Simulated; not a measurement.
**What is wrong with this input? (HgTe)**

Intended: HgTe, PBE, plane waves and PAW. The input:

```yaml
crystal:
  lattice:
    - [4.6554375016, 0.0, 0.0]
    - [-2.3277187508, 4.0317271421, 0.0]
    - [0.0, 0.0, 10.42318864]
  atoms:
    - { symbol: Hg, position: [0.31614153, 0.31614153, 0.0] }
    - { symbol: Hg, position: [0.0, 0.68385847, 0.6666666667] }
    - { symbol: Hg, position: [0.68385847, 0.0, 0.3333333333] }
    - { symbol: Te, position: [0.48557095, 0.48557095, 0.5] }
    - { symbol: Te, position: [0.0, 0.51442905, 0.1666666667] }
    - { symbol: Te, position: [0.51442905, 0.0, 0.8333333333] }
basis:
  ecutwfc: 420
kpoints:
  mp_grid: { grid: [6, 6, 4] }
hamiltonian:
  xc: pbe
scf:
  occupations: { method: gaussian, width: 0.02 }
  max_iter: 3
output:
  forces: true
  stress: true
  eigenvalues: true
```

Command:

```bash
dft run input.yaml --threads 1 --pin off --max-ram 2560MiB --backend cpu --events-out ev --progress --plain --runs-dir out
```

From the log (HF is the Harris–Foulkes energy, dr2 the density residual in eV):

```text
Pseudopotential: Hg, paw, valence charge 20, recommended cutoff 420 eV (normal)
Pseudopotential: Te, paw, valence charge 16, recommended cutoff 420 eV (normal)
Crystal: 6 atoms, lattice volume = 195.638 Å³
Basis set: ecut = 420 eV, 3809 PW (Γ), exchange–correlation on 64×64×144 points (8 copies of the dense FFT grid, shifted against one another)
Bands: 65, of which v1, the nominal top of the filled ones, is band 54 counted from 1 (53 counted from 0)
Symmetry: 6 space group operations
Space group: P3121 (ITA 152), of the structure as read, at distance tolerance 5.8e-5 Å
k-points: 24 of 144 (time reversal used)
Initial density: superposition of atomic densities, corrected by the library's trained network
SCF iter   1: HF=-62380.887643 eV  Δρ=1.07e-3  dr2=2.06e-3
SCF iter   2: HF=-62380.888296 eV  Δρ=6.16e-4  dr2=6.87e-4
SCF iter   3: HF=-62380.888724 eV  Δρ=8.53e-5  dr2=1.58e-5
Error: did not converge after 3 iterations: dr2 = 1.58e-5 (threshold 1.00e-7), under the density mixer `msr1`, which `scf.mixing.algorithm: auto` chose by the deck's other keys (type `scf.mixing.algorithm: msr1` to keep it); raise `scf.max_iter`, which need not help a stalled SCF …
```

Question: What is wrong, and how is it cured?

Answer: The fault is too few SCF iterations allowed. The limit came before the density residual met its threshold. The cure is a higher or no limit.

The change to the input:

```diff
 scf:
-  max_iter: 3
```

Result of the mended run: a pressure of 1.05 GPa, a largest force of 0.145 eV/Å, a gap on the mesh of 0.65 eV.

Time of the mended run: 78 s on 1 thread of AMD EPYC (Zen 3), with other jobs on the host, peak memory 0.54 GiB.

This form isn't the usual stable structure of the compound.